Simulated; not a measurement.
**Hf2Au: frozen-core PAW against all-electron methods**

```
Hf Au
1.0
    -1.58314    1.58314    5.80285
     1.58314   -1.58314    5.80285
     1.58314    1.58314   -5.80285
Hf Au
2 1
Direct
  0.34000 0.34000 0.00000
  0.66000 0.66000 0.00000
  0.00000 0.00000 0.00000
```

Atom numbers follow the list: Hf1, Hf2, Au3.

Conventional cell: a = 3.166 Å, b = 3.166 Å, c = 11.606 Å, α = 90.00°, β = 90.00°, γ = 90.00°. Around Hf (atom 1) lie 4 Au at 2.91 Å and 8 Hf at 3.06 to 3.17 Å. Au (atom 3) has 8 Hf at 2.91 Å and 4 Au at 3.17 Å as nearest neighbours.

The cell is COD entry 1510176, as deposited and not checked against the literature; nothing was relaxed. The listed cell was then made from it by scaling, straining or moving an atom.

Spin polarisation is left out, and whether a magnetic state lies lower isn't shown here.

Spin–orbit coupling is left out, though it moves levels of the heavy atoms by tenths of an eV or more.

All numbers are computed: DFT, PBEsol, PAW with the program's default frozen-core files, scalar-relativistic; DFT, PBEsol, all-electron LAPW, scalar-relativistic.

For PAW: a Γ-centred 14×14×14 k mesh, Fermi–Dirac smearing of 0.05 eV, cutoff 420 eV, no spin polarisation; the PAW files were made with PBE, and the program remakes their frozen cores for this functional. LAPW targets a basis error of 0.5 meV/atom. The runs share mesh, smearing and spin set-up. Plane-wave (PAW) pressures include the program's estimate of the Pulay term.

Stress and pressure are positive in compression.

The change that made this cell: equal xx and yy strain of -2 %.

```csv
quantity,PAW,LAPW
pressure (GPa),3.55,3.57
stress xx (GPa),4.06,4.08
stress zz (GPa),2.54,2.55
"force on Hf1, z (eV/Å)",-0.473,-0.470
```

Of two timed runs behind this (inputs of 3 atoms), the shorter took 21 s of wall time and the longer 4.6 min, on one thread of Intel Xeon Platinum 8488C (Sapphire Rapids). Launch command: `dft run input.yaml --threads 1 --pin off --max-ram 4096MiB --backend cpu --events-out ev --progress --plain --runs-dir out`. The hosts were shared with other jobs. The program was a development build.
